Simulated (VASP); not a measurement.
A run of VASP 6.6.1:

INCAR

```
PREC = Accurate
ENCUT = 520
EDIFF = 1E-7
ISMEAR = -1
SIGMA = 0.01
LREAL = False
LASPH = True
NELM = 100
ALGO = Normal
ISIF = 2
LWAVE = False
LCHARG = True
GGA = CA
LELF = True
LVHAR = True
NBANDS = 16
```

The input KPOINTS:

```
regular mesh
0
Gamma
  8 8 8
```

The input POSCAR:

```
HgSe
1.0
    0.0000000000      3.0360000000      3.0360000000
    3.0360000000      0.0000000000      3.0360000000
    3.0360000000      3.0360000000      0.0000000000
Hg Se
1 1
Direct
    0.0000000000      0.0000000000      0.0000000000
    0.7500000000      0.7500000000      0.7500000000
```

Potentials or basis: VASP PAW LDA potentials, release 64 (Hg, Se).

Launch:

```bash
$ cat potpaw_LDA.64/Hg/POTCAR potpaw_LDA.64/Se/POTCAR > POTCAR
$ mpirun -np 1 vasp_std > vasp.out
```

Hardware: 1 thread of Intel(R) Xeon(R) Platinum 8488C (Sapphire Rapids) (shared host).

Problem. Estimate the wall time of this run.

Solution. Wall time 17 s on 1 thread of Intel(R) Xeon(R) Platinum 8488C (Sapphire Rapids), on a shared host, peak memory 0.16 GiB. Counts: scf iterations 13, k points 29.
